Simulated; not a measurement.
Write the native input for the program that does the following.

```yaml
Task: relaxation of cell and atoms
Functional: PBEsol
Potentials_or_basis: built-in PAW
Cutoff: "420 eV (not typed: the program's choice for these potentials)"
k_mesh: 8 × 8 × 8
Occupations: fermi-dirac, width 0.05 eV
Spin: no spin polarisation
Target_pressure: 30 GPa
Target_pressure_GPa: 30
```

The system is InGaP2.

```
CELL_PARAMETERS angstrom
2.02737 1.17050 6.63434
-2.02737 1.17050 6.63434
0.00000 -2.34101 6.63434
ATOMIC_POSITIONS crystal
In 0.49975 0.49975 0.49975
Ga 0.99978 0.99978 0.99978
P 0.37004 0.37004 0.37004
P 0.88043 0.88043 0.88043
```

The cell comes from a database or a generator and needn't be the stable form of this composition.

One way to write it, as run:

input.yaml

```yaml
crystal:
  lattice:
    - [2.0273717651, 1.1705036343, 6.6343427726]
    - [-2.0273717651, 1.1705036343, 6.6343427726]
    - [0.0, -2.3410072687, 6.6343427726]
  atoms:
    - { symbol: In, position: [0.499753, 0.499753, 0.499753] }
    - { symbol: Ga, position: [0.999781, 0.999781, 0.999781] }
    - { symbol: P, position: [0.370042, 0.370042, 0.370042] }
    - { symbol: P, position: [0.880425, 0.880425, 0.880425] }
hamiltonian:
  xc: pbesol
  pseudopotentials: { kind: paw }
kpoints:
  mp_grid: { grid: [8, 8, 8] }
scf:
  occupations: { method: fermi_dirac, width: 0.05 }
output:
  forces: true
  stress: true
  eigenvalues: true
relax:
  f_tol: 0.01
  max_steps: 40
  cell: { stress_tol: 0.05, p_target: 30.0 }
```

Potentials or basis: built-in PAW.

Launch:

```bash
$ dft run input.yaml --threads 2 --pin off --max-ram 5632MiB --backend cpu --events-out ev --progress --plain --runs-dir out
```

Results of the run:

The relaxed volume is 17.85 Å³/atom, the relaxed cell is a = 6.474 Å, b = 6.474 Å, c = 6.474 Å, α = 32.95°, β = 32.95°, γ = 32.95° and the space group after relaxing (to 0.05 Å) is R3m (No. 160). The energy change on relaxing (the enthalpy is what falls) is +359.4 meV/atom. The ionic steps are 8 and the pressure after relaxing is 30.0 GPa. The band gap on the k mesh is 0.63 eV, indirect (least direct gap 1.64 eV).

Caveat: the volume moved by over 15 %; the plane-wave basis is chosen anew once the cell has moved, so the energies of steps on either side of that aren't comparable; spin-orbit coupling is left out, which moves the levels of the heavy elements; the PAW data sets come from PBE, with cores solved anew for the run's functional, which leaves a small shift of forces and pressure.

Run time: 55 s on 2 threads of Intel(R) Xeon(R) Platinum 8259CL CPU @ 2.50GHz (Skylake/Cascade Lake), on a shared host, peak memory 0.5 GiB.
